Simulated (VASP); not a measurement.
ZnCdTeSe: equation of state with PBE

Crystal: ZnCdTeSe.

```
CELL_PARAMETERS angstrom
2.18543 1.26176 7.21256
-2.18543 1.26176 7.21256
0.00000 -2.52352 7.21256
ATOMIC_POSITIONS crystal
Te 0.50669 0.50669 0.50669
Cd 0.11829 0.11829 0.11829
Se 0.99487 0.99487 0.99487
Zn 0.63015 0.63015 0.63015
```

The cell comes from a database or a generator and needn't be the stable form of this composition.

```json
{
 "Program": "VASP 6.6.1",
 "Task": "equation of state",
 "Functional": "PBE",
 "Potentials or basis": "VASP PAW PBE potentials, release 64 (Te, Cd, Se, Zn)",
 "Cutoff": "520 eV",
 "k mesh": "7 × 7 × 7",
 "Occupations": "fermi-dirac, width 0.05 eV",
 "Spin": "no spin polarisation"
}
```

| Quantity | Value |
| --- | --- |
| Equilibrium volume | 29.80 Å³/atom |
| Bulk modulus at fixed shape and positions | 43 GPa |
| Pressure derivative of the bulk modulus | 4.7 |

Energy against volume, from the lowest point:
| volume (Å³/atom) | energy (meV/atom) |
| --- | --- |
| 28.043 | 15.69 |
| 28.639 | 6.56 |
| 29.236 | 1.47 |
| 29.833 | 0.00 |
| 30.429 | 1.74 |
| 31.026 | 6.34 |
| 31.623 | 13.51 |

All runs of the series together: 29 min on 1 thread of Intel(R) Xeon(R) 6975P-C (Granite Rapids), on a shared host.

Caveat: the cell was scaled at fixed shape and fractional positions, which overstates the stiffness of a crystal with free parameters, most of all of layers and chains. Spin-orbit coupling is left out, which matters for the levels of Te.
